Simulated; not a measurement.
# Step by step: BaGe, relaxation of cell and atoms

All numbers below come from DFT, PBE, all-electron LAPW, scalar-relativistic.

Command: `dft run input.yaml --threads 1 --pin off --max-ram 3072MiB --backend cpu --events-out ev --progress --plain --runs-dir out` The run took about 400 s on 1 thread of a shared machine.

```yaml
crystal:
  lattice:
    - [2.4768834759, -5.8491086551, 0.0]
    - [2.4768834759, 5.8491086551, 0.0]
    - [0.0, 0.0, 4.2112406814]
  atoms:
    - { symbol: Ba, position: [0.86, 0.14, 0.25] }
    - { symbol: Ba, position: [0.14, 0.86, 0.75] }
    - { symbol: Ge, position: [0.564, 0.436, 0.25] }
    - { symbol: Ge, position: [0.436, 0.564, 0.75] }
kpoints:
  mp_grid: { grid: [7, 7, 8] }
scf:
  occupations: { method: fermi_dirac, width: 0.05 }
hamiltonian:
  xc: pbe
  pseudopotentials: { kind: all_electron, lapw: { basis_error: 0.001 } }
output:
  forces: true
  stress: true
relax:
  f_tol: 0.005
  max_steps: 80
  cell: {}
```

No spin–orbit coupling, which matters for the heavy atoms here.

The cell comes from COD entry 2311050, which wasn't checked; take it as a given geometry. The listed cell was then made from it by scaling, straining or moving an atom.

Each frame lists the cell vectors (Å), then Cartesian positions (Å) and forces (eV/Å). Free energies count from the first step, -556979.5376 eV.

The walk took 6 evaluations in all; steps that aren't listed are left out.

Step 1: E = 0.0 meV, P = 3.55 GPa

```
cell 2.4769 -5.8491 0.0000 2.4769 5.8491 0.0000 0.0000 0.0000 4.2112
Ba    2.4769   -4.2114    1.0528     0.000   0.057   0.000
Ba    2.4769    4.2114    3.1584     0.000  -0.057   0.000
Ge    2.4769   -0.7487    1.0528     0.000  -0.229   0.000
Ge    2.4769    0.7487    3.1584     0.000   0.229   0.000
```

Step 2: E = -119.8 meV, P = 0.17 GPa

```
cell 2.5537 -6.0481 0.0000 2.5537 6.0481 0.0000 0.0000 0.0000 4.3072
Ba    2.5537   -4.3742    1.0768     0.000  -0.057   0.000
Ba    2.5537    4.3742    3.2304     0.000   0.057   0.000
Ge    2.5537   -0.7715    1.0768     0.000  -0.115   0.000
Ge    2.5537    0.7715    3.2304     0.000   0.115   0.000
```

Step 3: E = -123.9 meV, P = 0.03 GPa

```
cell 2.5470 -6.0744 0.0000 2.5470 6.0744 0.0000 0.0000 0.0000 4.3242
Ba    2.5470   -4.4133    1.0811     0.000  -0.001   0.000
Ba    2.5470    4.4133    3.2432     0.000   0.001   0.000
Ge    2.5470   -0.7921    1.0811     0.000   0.054   0.000
Ge    2.5470    0.7921    3.2432     0.000  -0.054   0.000
```

Step 4: E = -124.7 meV, P = 0.00 GPa

```
cell 2.5417 -6.0817 0.0000 2.5417 6.0817 0.0000 0.0000 0.0000 4.3377
Ba    2.5417   -4.4189    1.0844     0.000  -0.005   0.000
Ba    2.5417    4.4189    3.2533     0.000   0.005   0.000
Ge    2.5417   -0.7865    1.0844     0.000   0.012   0.000
Ge    2.5417    0.7865    3.2533     0.000  -0.012   0.000
```

Problem. How does the relaxation end?

Solution. It converges, with a = 5.078 Å, b = 12.176 Å, c = 4.340 Å, α = 90.00°, β = 90.00°, γ = 90.00° (conventional cell, space group Cmcm). The last solve (on a basis chosen afresh for the final cell, so its energy is not quite comparable) gives E = -124.7 meV, P = 0.00 GPa:
```
cell 2.5389 -6.0879 0.0000 2.5389 6.0879 0.0000 0.0000 0.0000 4.3404
Ba    2.5389   -4.4247    1.0851     0.000  -0.001   0.000
Ba    2.5389    4.4247    3.2553     0.000   0.001   0.000
Ge    2.5389   -0.7853    1.0851     0.000   0.001   0.000
Ge    2.5389    0.7853    3.2553     0.000  -0.001   0.000
```
